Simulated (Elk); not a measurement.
**ErMg: density and ELF between two neighbours**

```
CELL_PARAMETERS angstrom
3.75800 0.00000 0.00000
0.00000 3.75800 0.00000
0.00000 0.00000 3.75800
ATOMIC_POSITIONS crystal
Er 0.00000 0.00000 0.00000
Mg 0.50000 0.50000 0.50000
```

Atom numbers follow the list: Er1, Mg2.

The conventional cell has a = 3.758 Å, b = 3.758 Å, c = 3.758 Å, α = 90.00°, β = 90.00°, γ = 90.00°. Er (atom 1) has 8 Mg at 3.25 Å as nearest neighbours. Mg (atom 2) is surrounded by 8 Er at 3.25 Å.

The cell comes from COD entry 1524930, which wasn't checked; take it as a given geometry.

Semilocal functionals without a Hubbard term describe localised f shells poorly; where the shell is localised, the real material differs.

Runs of this kind can end on a higher state of the open shell or of the magnetic order, so this needn't be the ground state of the method.

No spin–orbit coupling, which matters for the heavy atoms here.

Method: DFT, PBE, all-electron APW+lo, Dirac cores, scalar-relativistic bands in Elk 11.2.3 with local patches.

The runs use a Γ-centred 9×9×9 k mesh, Fermi–Dirac smearing of 0.0816 eV, R·Kmax = 8 on the mean sphere radius, lmax = 10, spin-polarised from start moments Er1 up, ending with a cell moment of 2.43 μB; Elk's stock basis has no local orbital for empty d or f shells, so empty levels can lie too high; no run of a second program bears this one out, and levels, gaps and moments can depend on Elk's basis and start.

The line runs from the nucleus of Er1 to its nearest neighbour, Mg2 or a periodic image of it, 3.255 Å away.

Sphere radii: Er 2.80, Mg 2.20 bohr.

The ELF can kink where the line crosses a sphere's surface.

Rows next to the minimum are withheld:

```
x (Å)  density (e/Å³)   ELF  spin density (μB/Å³)
0.110            1240  0.73                   0.5
0.331            66.4  0.73                 0.233
0.552             8.3  0.47                0.0429
0.772            2.38  0.67               0.00956
0.993           0.701  0.47               0.00185
1.214           0.244  0.17              0.000312
2.317           0.149  0.05              -0.00138
2.537           0.467  0.16             -0.000867
2.758            3.13  0.77             -1.62e-05
2.979            21.9  0.84              -0.00463
```

(1) Where is the density lowest on the line, and how low?

Answers

(1) 0.11 e/Å³, about 1.82 Å from Er1, where the ELF is 0.36.

Run time: the Elk run behind this (2 atoms in its input) needed 3.8 min on one thread of Arm Neoverse V2. Launch command: `OMP_NUM_THREADS=1 elk`. The host was shared, so the time is rough.
